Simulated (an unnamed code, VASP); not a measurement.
## One calculation of SrTe, two programs

File INCAR:

```
SYSTEM = SrTe
ALGO = Fast
EDIFF = 1E-6
ENCUT = 520
GGA = PE
ISIF = 2
ISMEAR = 0
LASPH = .True.
LCHARG = .False.
LREAL = .False.
LWAVE = .False.
NBANDS = 15
NELM = 100
PREC = Accurate
SIGMA = 0.05
```

File KPOINTS:

```
k-points
0
Gamma
  10 10 10
  0 0 0
```

File POSCAR:

```
SrTe
1.0
    4.1532408977      0.0408791600      0.0408791600
    0.0408791600      4.1532408977     -0.0408791600
    0.0408791600     -0.0408791600      4.1532408977
Sr Te
1 1
Direct
    0.0141233398     -0.0141233398     -0.0141233398
    0.4858766602      0.5141233398      0.5141233398
```

Input for the unnamed code:

```yaml
crystal:
  lattice:
    - [4.1532408977, 0.04087916, 0.04087916]
    - [0.04087916, 4.1532408977, -0.04087916]
    - [0.04087916, -0.04087916, 4.1532408977]
  atoms:
    - { symbol: Sr, position: [0.0141233398, -0.0141233398, -0.0141233398] }
    - { symbol: Te, position: [0.4858766602, 0.5141233398, 0.5141233398] }
basis:
  ecutwfc: 420
kpoints:
  mp_grid: { grid: [10, 10, 10] }
hamiltonian:
  xc: pbe
scf:
  occupations: { method: gaussian, width: 0.05 }
output:
  forces: true
  stress: true
  eigenvalues: true
```

Alike in both runs: task single point; functional PBE; k mesh 10 × 10 × 10; occupations gaussian, width 0.05 eV; no spin polarisation.

|  | VASP | unnamed code |
| --- | --- | --- |
| version | VASP 6.6.1 | unnamed code |
| potentials or method | VASP PAW PBE potentials, release 64 (Sr_sv, Te) | scalar-relativistic, plane waves, PAW |
| plane-wave cutoff (eV) | 520 | 420 |
| valence electrons in the cell | 16 | 26 |

|  | VASP | unnamed code | unnamed code less VASP |
| --- | --- | --- | --- |
| gap on the k mesh at the Fermi level (eV) | 0.63 | 0.64 | +0.015 |
| least direct gap on the mesh (eV) | 0.63 | 0.64 | +0.015 |
| pressure (GPa) | -1.1 | -1.2 | -0.09 |
| largest component of the traceless stress (GPa) | 0.30 | 0.29 | -0.008 |
| rms of the force components (eV/Å) | 0.123 | 0.121 | -0.0019 |

Atom by atom the forces differ by 0.002 eV/Å (rms over components). With one functional, cell and mesh, what is left measures potentials, basis and numerics. The two sets of potentials don't hold the same shells in valence.

Caveats: spin-orbit coupling is left out, which moves the levels of the heavy elements. A k mesh can miss the band edges.

Run times:

- unnamed code: 24 s of wall time on 1 thread (processor not recorded), started by `dft run input.yaml --threads 1 --pin off --max-ram 1331MiB --backend cpu --events-out ev --progress --plain --runs-dir out`.

Each run was timed once on a shared host, so it is rough. A time includes anything else that the run computed. The unnamed code was a development build.
